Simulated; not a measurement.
# TiP (P6_3/mmc): settings compared

One crystal, TiP, is run at these levels: r2SCAN, r2SCAN+U; tasks: relaxation of cell and atoms.

All numbers are computed with an electronic-structure code; they aren't measurements. Logs are shortened: lines on timing, memory, paths and dates and some standing lists are left out, and cuts for length are marked.

### 1 The structure

The structure is hexagonal, space group P6_3/mmc (No. 194). The conventional cell has a = 4.234 Å, b = 4.234 Å, c = 4.871 Å, α = 90.00°, β = 90.00°, γ = 120.00°. Ti (site symmetry -6m2) is surrounded by 5 P at 2.44 Å. P (site symmetry -6m2) has 5 Ti at 2.44 Å as nearest neighbours.

The cell comes from a database or a generator and needn't be the stable form of this composition.

### 2 Relaxation of cell and atoms, r2SCAN

input.yaml

```yaml
crystal:
  lattice:
    - [4.2339101657, 0.0, 0.0]
    - [-2.1169550828, 3.6666737608, 0.0]
    - [0.0, 0.0, 4.870924]
  atoms:
    - { symbol: Ti, position: [0.3333333333, 0.6666666667, 0.25] }
    - { symbol: Ti, position: [0.6666666667, 0.3333333333, 0.75] }
    - { symbol: P, position: [0.6666666667, 0.3333333333, 0.25] }
    - { symbol: P, position: [0.3333333333, 0.6666666667, 0.75] }
hamiltonian:
  xc: r2scan
  pseudopotentials: { kind: paw }
kpoints:
  mp_grid: { grid: [7, 7, 6] }
scf:
  occupations: { method: fermi_dirac, width: 0.05 }
output:
  forces: true
  stress: true
  eigenvalues: true
  write_density: true
  write_potential: true
  elf: true
  volumetric_format: npy
relax:
  f_tol: 0.01
  max_steps: 40
  cell: { stress_tol: 0.05 }
```

Potentials or basis: built-in PAW.

Command:

```
dft run input.yaml --threads 2 --pin off --max-ram 5632MiB --backend cpu --events-out ev --progress --plain --runs-dir out
```

Standard output:

```text
Warning: RAYON_NUM_THREADS=2 ignored (pool sized by the plan → 2); use --threads N
Engine: dft, aarch64-unknown-linux-gnu
Pseudopotentials: kind: paw
Pseudopotential: Ti, paw, valence charge 12, recommended cutoff 500 eV (meta_gga), Ti.paw
Pseudopotential: P, paw, valence charge 5, recommended cutoff 500 eV (meta_gga), P.paw
Functional definition: r2SCAN
  parameter k0 = 0.174
  parameter k1 = 0.065
  parameter a1 = 4.9479
  exchange = r2scan_x(k0 = k0, k1 = k1, a1 = a1)
  correlation = r2scan_c
Crystal: 4 atoms, lattice volume = 75.618 Å³
Basis set: ecut = 500 eV, 1907 PW (Γ), exchange–correlation on 128×128×144 points (64 copies of the dense FFT grid, shifted against one another)
Bands: 21, of which v1, the nominal top of the filled ones, is band 17 counted from 1 (16 counted from 0)
Symmetry: 24 space group operations
Space group: P63/mmc (ITA 194), of the structure as read, at distance tolerance 4.2e-5 Å
k-points: 32 of 294
Non-local potential: Ti, projectors of the file, l = 0: 3, l = 1: 2, l = 2: 3, l = 3: 1
Non-local potential: P, projectors of the file, l = 0: 2, l = 1: 2, l = 2: 2
PAW form: soft (Blöchl's): semilocal exchange-correlation on the pseudo side does not see the compensation charge
PAW frozen core: Ti, regenerated for the run's functional (the file was generated under x = pbe(κ = 0.804, μ = 0.2195149727645171), c = pbe(β = 0.06672455060314922))
PAW frozen core: P, regenerated for the run's functional (the file was generated under x = pbe(κ = 0.804, μ = 0.2195149727645171), c = pbe(β = 0.06672455060314922))
PAW one-centre angular grid: Ti, 590 points (default); XC on 160 Gauss nodes
PAW one-centre angular grid: P, 302 points (default); XC on 160 Gauss nodes
Initial density: superposition of atomic densities (neutral atoms: chi_scale 0, normalization atom), corrected by the library's trained network
Initial wavefunctions: pseudopotential atomic-orbital guess
Functional: x = r2scan, c = r2scan; τ floored in thin density (d = 2e-4 eV/Å³)
SCF iter   1: F=—  HF=-6531.231501 eV  |F-HF|=—  |Δ(HF+E_count)|=         —  Δρ=1.23e-2  dr2=1.20e-1  dr2_τ=4.13e-2  ethr=1.77e-3  ⟨swp⟩=6.5  Hψ=3459  notcnv=0
preconditioner: auto → LDOS  [metal: Δε(μ)=0.030 eV  Ē_g=6.181 eV  σ=0.050 eV  W_gap=0.15  n_scr=20 (ndim 8)  ℏωp=18.1 eV  f_vac=0.011  D(μ)=3.44/eV (n_scr^D=22)  β→1.0]
SCF iter   2: F=—  HF=-6531.306190 eV  |F-HF|=—  |Δ(HF+E_count)|=   7.47e-2  Δρ=7.32e-3  dr2=3.35e-2  dr2_τ=5.27e-3  ethr=3.53e-4  ⟨swp⟩=3.0  Hψ=1663  notcnv=0
preconditioner: auto → Kerker (q_TF=auto, 2.388 Å⁻¹)  [metal: Δε(μ)=0.059 eV  Ē_g=6.008 eV  σ=0.050 eV  W_gap=0.28  n_scr=20 (ndim 8)  ℏωp=18.1 eV  f_vac=0.004  D(μ)=3.51/eV (n_scr^D=22)  β→0.5]
SCF iter   3: F=—  HF=-6531.299765 eV  |F-HF|=—  |Δ(HF+E_count)|=   6.42e-3  Δρ=1.84e-3  dr2=1.60e-3  dr2_τ=8.06e-5  ethr=9.85e-5  ⟨swp⟩=3.2  Hψ=1406  notcnv=0
SCF iter   4: F=—  HF=-6531.300736 eV  |F-HF|=—  |Δ(HF+E_count)|=   9.70e-4  Δρ=2.84e-4  dr2=6.45e-5  dr2_τ=6.42e-6  ethr=4.71e-6  ⟨swp⟩=2.1  Hψ=985  notcnv=0
SCF iter   5: F=—  HF=-6531.300744 eV  |F-HF|=—  |Δ(HF+E_count)|=   8.49e-6  Δρ=9.48e-5  dr2=1.02e-5  dr2_τ=2.27e-7  ethr=1.90e-7  ⟨swp⟩=2.1  Hψ=919  notcnv=0
SCF iter   6: F=—  HF=-6531.300746 eV  |F-HF|=—  |Δ(HF+E_count)|=   1.30e-6  Δρ=2.33e-5  dr2=9.27e-7  dr2_τ=1.58e-8  ethr=2.99e-8  ⟨swp⟩=2.1  Hψ=933  notcnv=0
SCF iter   7: F=-6531.300746 eV  HF=-6531.300746 eV  |F-HF|=9.88e-9  |Δ(HF+E_count)|=   1.79e-7  Δρ=7.75e-6  dr2=5.83e-8  dr2_τ=1.40e-9  ethr=2.94e-10  ⟨swp⟩=11.8  Hψ=5235  notcnv=0
SCF 1 converged in 7 iterations: F = -6531.300746 eV  dr2 = 5.83e-8
relax step   1: F+E_penalty+E_count = -6531.30074589 eV  Δ(F+E_penalty+E_count) = +0.000e0 eV  max|allowed force component| = 1.793e-17 eV/Å  Δτ_max = 0.0000 Å  P = -0.756 GPa  Ω = 75.618 Å³  (7 SCF iters, dr2 threshold 1.00e-7 eV, accepted)
Crystal: 4 atoms, lattice volume = 75.128 Å³
Initial density: handed on by an earlier stage of this run
Initial wavefunctions: those handed on with the density
iter 1 solved again at ethr=3.22e-7 eV; its pass at ethr=3.10e-3 eV (dr2=1.10e-4 eV) is discarded
SCF iter   1: F=—  HF=-6531.300881 eV  |F-HF|=—  |Δ(HF+E_count)|=         —  Δρ=2.78e-4  dr2=9.31e-5  dr2_τ=7.49e-4  ethr=3.22e-7  ⟨swp⟩=2.6  Hψ=4204  notcnv=0
preconditioner: auto → Kerker (q_TF=auto, 2.391 Å⁻¹)  [metal: Δε(μ)=0.042 eV  Ē_g=6.093 eV  σ=0.050 eV  W_gap=0.20  n_scr=20 (ndim 8)  ℏωp=18.2 eV  f_vac=0.001  D(μ)=3.47/eV (n_scr^D=22)]
SCF iter   2: F=—  HF=-6531.302190 eV  |F-HF|=—  |Δ(HF+E_count)|=   1.31e-3  Δρ=2.06e-4  dr2=6.27e-5  dr2_τ=1.19e-6  ethr=2.74e-7  ⟨swp⟩=2.0  Hψ=1220  notcnv=0
SCF iter   3: F=—  HF=-6531.302184 eV  |F-HF|=—  |Δ(HF+E_count)|=   5.66e-6  Δρ=1.14e-4  dr2=2.24e-5  dr2_τ=5.90e-7  ethr=1.84e-7  ⟨swp⟩=2.0  Hψ=847  notcnv=0
SCF iter   4: F=—  HF=-6531.302182 eV  |F-HF|=—  |Δ(HF+E_count)|=   2.57e-6  Δρ=7.43e-5  dr2=2.71e-6  dr2_τ=3.00e-7  ethr=6.58e-8  ⟨swp⟩=2.2  Hψ=978  notcnv=0
SCF iter   5: F=—  HF=-6531.302182 eV  |F-HF|=—  |Δ(HF+E_count)|=   4.55e-7  Δρ=3.43e-5  dr2=1.39e-6  dr2_τ=5.05e-8  ethr=7.96e-9  ⟨swp⟩=2.1  Hψ=1170  notcnv=0
SCF iter   6: F=-6531.302182 eV  HF=-6531.302182 eV  |F-HF|=3.18e-8  |Δ(HF+E_count)|=   1.67e-7  Δρ=1.28e-5  dr2=1.58e-7  dr2_τ=3.70e-9  ethr=1.18e-9  ⟨swp⟩=10.0  Hψ=5487  notcnv=0
SCF 2 converged in 6 iterations: F = -6531.302182 eV  dr2 = 1.58e-7
relax step   2: F+E_penalty+E_count = -6531.30218220 eV  Δ(F+E_penalty+E_count) = -1.436e-3 eV  max|allowed force component| = 5.031e-17 eV/Å  Δτ_max = 0.0000 Å  P = -0.056 GPa  Ω = 75.128 Å³  energy of the carried Pulay correction = +1.578e-4 eV  (6 SCF iters, dr2 threshold 4.00e-7 eV, accepted)
Crystal: 4 atoms, lattice volume = 75.089 Å³
iter 1 solved again at ethr=2.99e-9 eV; its pass at ethr=3.10e-3 eV (dr2=1.02e-6 eV) is discarded
SCF iter   1: F=—  HF=-6531.302194 eV  |F-HF|=—  |Δ(HF+E_count)|=         —  Δρ=2.64e-5  dr2=9.24e-7  dr2_τ=4.53e-6  ethr=2.99e-9  ⟨swp⟩=2.7  Hψ=4087  notcnv=0
preconditioner: auto → Kerker (q_TF=auto, 2.391 Å⁻¹)  [metal: Δε(μ)=0.041 eV  Ē_g=6.094 eV  σ=0.050 eV  W_gap=0.19  n_scr=20 (ndim 8)  ℏωp=18.2 eV  f_vac=0.001  D(μ)=3.47/eV (n_scr^D=22)]
SCF iter   2: F=—  HF=-6531.302201 eV  |F-HF|=—  |Δ(HF+E_count)|=   7.37e-6  Δρ=1.64e-5  dr2=4.56e-7  dr2_τ=1.23e-8  ethr=2.72e-9  ⟨swp⟩=2.0  Hψ=1219  notcnv=0
SCF iter   3: F=—  HF=-6531.302201 eV  |F-HF|=—  |Δ(HF+E_count)|=   1.90e-8  Δρ=1.09e-5  dr2=2.12e-7  dr2_τ=5.01e-9  ethr=1.34e-9  ⟨swp⟩=2.1  Hψ=836  notcnv=0
SCF iter   4: F=—  HF=-6531.302201 eV  |F-HF|=—  |Δ(HF+E_count)|=   1.47e-8  Δρ=6.20e-6  dr2=2.02e-8  dr2_τ=2.52e-9  ethr=6.23e-10  ⟨swp⟩=2.0  Hψ=911  notcnv=0
SCF iter   5: F=-6531.302201 eV  HF=-6531.302201 eV  |F-HF|=4.42e-10  |Δ(HF+E_count)|=  2.62e-10  Δρ=2.13e-6  dr2=3.43e-9  dr2_τ=2.10e-10  ethr=2.59e-11  ⟨swp⟩=9.4  Hψ=4603  notcnv=0
SCF 3 converged in 5 iterations: F = -6531.302201 eV  dr2 = 3.43e-9
relax step   3: F+E_penalty+E_count = -6531.30220139 eV  Δ(F+E_penalty+E_count) = -1.919e-5 eV  max|allowed force component| = 4.395e-17 eV/Å  Δτ_max = 0.0000 Å  P = +0.001 GPa  Ω = 75.089 Å³  energy of the carried Pulay correction = +1.702e-4 eV  (5 SCF iters, dr2 threshold 8.82e-9 eV, accepted)
Initial wavefunctions: pseudopotential atomic-orbital guess (no wavefunctions were taken with the density)
iter 1 solved again at ethr=8.97e-9 eV; its pass at ethr=3.10e-3 eV (dr2=3.05e-6 eV) is discarded
SCF iter   1: F=—  HF=-6531.302032 eV  |F-HF|=—  |Δ(HF+E_count)|=         —  Δρ=1.23e-5  dr2=1.40e-8  dr2_τ=1.29e-7  ethr=8.97e-9  ⟨swp⟩=5.0  Hψ=5833  notcnv=0
preconditioner: auto → Kerker (q_TF=auto, 2.391 Å⁻¹)  [metal: Δε(μ)=0.041 eV  Ē_g=6.094 eV  σ=0.050 eV  W_gap=0.19  n_scr=20 (ndim 8)  ℏωp=18.2 eV  f_vac=0.002  D(μ)=3.47/eV (n_scr^D=22)]
SCF iter   2: F=—  HF=-6531.302032 eV  |F-HF|=—  |Δ(HF+E_count)|=   1.91e-7  Δρ=6.79e-6  dr2=6.20e-9  dr2_τ=7.12e-9  ethr=4.11e-11  ⟨swp⟩=3.3  Hψ=1450  notcnv=0
SCF iter   3: F=—  HF=-6531.302032 eV  |F-HF|=—  |Δ(HF+E_count)|=   1.52e-8  Δρ=1.72e-6  dr2=2.69e-9  dr2_τ=2.38e-10  ethr=1.82e-11  ⟨swp⟩=2.9  Hψ=1261  notcnv=0
SCF iter   4: F=—  HF=-6531.302032 eV  |F-HF|=—  |Δ(HF+E_count)|=  2.55e-10  Δρ=3.76e-7  dr2=1.63e-10  dr2_τ=7.82e-12  ethr=7.92e-12  ⟨swp⟩=2.7  Hψ=1133  notcnv=0
SCF iter   5: F=-6531.302032 eV  HF=-6531.302032 eV  |F-HF|=7.28e-12  |Δ(HF+E_count)|=  4.55e-11  Δρ=8.70e-8  dr2=1.01e-11  dr2_τ=9.51e-13  ethr=1.00e-12  ⟨swp⟩=8.6  Hψ=3891  notcnv=0
SCF 4 converged in 5 iterations: F = -6531.302032 eV  dr2 = 1.01e-11
relax step   4: F+E_penalty+E_count = -6531.30203184 eV  Δ(F+E_penalty+E_count) = +1.695e-4 eV  max|allowed force component| = 3.874e-17 eV/Å  Δτ_max = 0.0000 Å  P = -0.000 GPa  Ω = 75.089 Å³  stress off target by 3.17e-4 GPa  SCF on the basis re-selected at this cell (its energy is not comparable with the rows above)  (5 SCF iters)
basis re-selected at this cell: Δ(F+E_penalty+E_count) = +1.695e-4 eV, ΔP = -0.001 GPa vs the last step (what re-selecting the basis moved, of the pressure what is left beyond the Pulay correction that the steps carried, after the strain that the cell walked since its last selection, with what the two solves' SCF thresholds leave and, on support functions, any second-order correction that the steps lacked; it is no measure of the basis error at this ecutwfc). This SCF's stress stands 3.17e-4 GPa from its target on what of the cell is left free (relax.cell.stress_tol is 5.00e-2 GPa) and its largest allowed force component is 3.87e-17 eV/Å (relax.f_tol is 1.00e-2 eV/Å): within both
SCF converged after 5 iterations
Free energy (F): -6531.302032 eV
Harris-Foulkes:  -6531.302032 eV  (|F-HF|=7.28e-12)
Internal energy: -6531.274320 eV  (E = F + TS)
E sigma→0 (E₀):  -6531.288176 eV
Entropy (-TS):   -0.027712 eV (-6.928 meV/atom)
Fermi energy:    9.909460 eV
--- Per-component energies (eV) ---
  E_band       = -410.919948
  E_kinetic    = 690.440932
  E_local      = -2343.492016  (includes V_loc(G=0)·N_el)
  E_nonlocal   = 82.525903
  E_hartree    = 955.902943
  E_xc         = -305.405512
  E_vxc        = -399.613628  (∫ρ·V_xc dr)
  E_paw        = -3265.827713  (= ΣΔE_a)
  E_vpaw       = -376.819263  (= ΣTr[D̂ρ^β])
  E_aug_tail   = 0.000177  (compensation charges beyond the density's cutoff)
  E_vtau       = 24.232104  (kinetic-family band-sum trace: ∫τ·v_τ [+ j·A + Jᵃ·Aᵃ] dr)
  E_ewald      = -2344.730435
  E_core_change = -0.688599  (= ΣΔE_core)
  E_smearing   = -0.027712  (= −TS)
  E_closure    = -0.000000  (closes the sum)
  Σ components = -6531.302032   (vs F -6531.302032, Δ=0.00e0)
--- Forces (eV/Å), atoms counted from 1 ---
  atom   1  Ti     0.00000000     0.00000000    -0.00000000
  atom   2  Ti    -0.00000000    -0.00000000     0.00000000
  atom   3  P     -0.00000000    -0.00000000    -0.00000000
  atom   4  P      0.00000000     0.00000000     0.00000000
  max |Σ_I F_I| component: 1.16e-17 eV/Å
--- Stress (GPa, compression-positive) ---
       -0.000317       0.000000       0.000000
       -0.000000      -0.000317       0.000000
        0.000000       0.000000       0.000250
  P = ⅓ Tr σ = -0.0001 GPa (-0.001 kbar)
--- Band table (eV; the first three rows and the last of 32) ---
  k-point 0: bands = ["-49.8119", "-49.7945", "-25.0780", "-25.0780", "-25.0662", "-25.0307", "-25.0307", "-24.9516", "-2.8622", "-0.6090", "5.3865", "6.0891", "6.0891", "6.8082", "6.8082", "9.3758", "9.3758", "9.8038", "10.4206", "11.4052", "11.4052"]
  k-point 1: bands = ["-49.8107", "-49.7957", "-25.0748", "-25.0748", "-25.0597", "-25.0339", "-25.0339", "-24.9605", "-2.6935", "-0.6931", "5.2352", "6.0729", "6.0729", "6.6440", "6.6440", "8.5204", "9.7027", "9.7027", "11.2614", "11.4863", "11.4863"]
  k-point 2: bands = ["-49.8075", "-49.7988", "-25.0661", "-25.0661", "-25.0425", "-25.0425", "-25.0412", "-24.9840", "-2.2273", "-1.0161", "5.2061", "6.0650", "6.0650", "6.3520", "6.3520", "6.9733", "10.4243", "10.4243", "11.5169", "11.5169", "12.0178"]
  k-point 31: bands = ["-49.8025", "-49.8025", "-25.1022", "-25.1022", "-25.0623", "-25.0623", "-24.9782", "-24.9782", "-0.8538", "-0.8538", "4.3457", "4.3457", "6.0494", "6.0494", "7.1277", "7.1277", "9.7329", "9.7329", "11.2594", "11.2594", "11.8660"]
--- Relaxed structure (3 steps of the walk, 3 accepted, 1 SCFs on fresh bases) ---
  F+E_penalty+E_count = -6531.30203184 eV   max|allowed force component| = 3.874e-17 eV/Å   (the final SCF, on the basis selected at the relaxed cell)
  cell:  # Å, volume = 75.0894 Å³
    - [4.222429684905369, -2.8789243420469093e-11, 0.0]
    - [-2.1112148424277524, 3.6567313728359667, 0.0]
    - [0.0, 0.0, 4.863209774985101]
  atoms:
    - { symbol: Ti, position: [0.33333333333333326, 0.6666666666666666, 0.25000000000000006] }
    - { symbol: Ti, position: [0.6666666666666665, 0.3333333333333333, 0.7500000000000002] }
    - { symbol: P, position: [0.6666666666666665, 0.3333333333333333, 0.25000000000000006] }
    - { symbol: P, position: [0.33333333333333326, 0.6666666666666666, 0.7500000000000002] }
```

Wall time 19 s (2 threads of Arm Neoverse V2, shared host); peak memory 0.55 GiB.

What came out:

```yaml
Free_energy: -6531.3020 eV
Relaxed_volume: 18.77 Å³/atom
Relaxed_cell: a = 4.222 Å, b = 4.222 Å, c = 4.863 Å, α = 90.00°, β = 90.00°, γ = 120.00°
Space_group_after_relaxing_to_0.05_Å: P6_3/mmc (No. 194)
Energy_gained_by_relaxing: 0.3 meV/atom
Ionic_steps: 4
Pressure_after_relaxing: 0.0 GPa
Band_gap_on_the_k_mesh: none (metal or under the smearing width)
```

Step by step:
```tsv
step	energy change (eV)	largest force (eV/Å)	volume (Å³)
1	0.0000	0.0000	75.62
2	-0.0014	0.0000	75.13
3	-0.0015	0.0000	75.09
4	-0.0013	0.0000	75.09
```

Final structure:
```
Ti P
1.0
     4.22243    0.00000    0.00000
    -2.11121    3.65673    0.00000
     0.00000    0.00000    4.86321
Ti P
2 2
Direct
  0.33333 0.66667 0.25000
  0.66667 0.33333 0.75000
  0.66667 0.33333 0.25000
  0.33333 0.66667 0.75000
```

Caveat: the plane-wave basis is chosen anew once the cell has moved, so the energies of steps on either side of that aren't comparable; the PAW data sets come from PBE, with cores solved anew for the run's functional, which leaves a small shift of forces and pressure.

(Continued in part 2 of 2.)
